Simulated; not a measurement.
Runs of the program on Si. Symmetry: Fd-3m, No. 227, cubic system. Conventional cell: a = 5.444 Å, b = 5.444 Å, c = 5.444 Å, α = 90.00°, β = 90.00°, γ = 90.00°. Si (site symmetry -43m) is surrounded by 4 Si at 2.36 Å.

```csv
task,level,potentials or basis,k mesh,cutoff (eV),basis error allowed,mesh quality,gap on the mesh (eV),pressure (GPa)
band structure,r2SCAN,"all-electron LAPW, scalar-relativistic",8 × 8 × 8,218,0.001 eV/atom,not flagged,0.81,(b)
single point,PBE,all-electron PAW datasets made for the crystal,4 × 4 × 4,180,-,coarse,0.71,(a)
single point,PBE0,all-electron PAW datasets made for the crystal,4 × 4 × 4,200,-,coarse,2.01,0.2
single point,HSE06,all-electron PAW datasets made for the crystal,4 × 4 × 4,200,-,coarse,1.33,0.4
```

Alike in all rows: no spin polarisation; cell as given; smearing fermi-dirac 0.05 eV.

Question: Estimate the missing entries.

Answer: (a) 1.9; (b) 0.0.

Caveats: some runs use coarse meshes.

A k mesh can miss the band edges.

The runs don't all hold the same shells in valence.

Wall times with 2 atoms in the input: PBE single point, 4.5 s; r2SCAN band structure, 16 s; PBE0 single point, 19 s; HSE06 single point, 20 s. They ran on one thread of Intel Xeon at 2.5 GHz (Skylake/Cascade Lake). Each time covers all that its run computed. The hosts were shared with other jobs. The program was a development build.
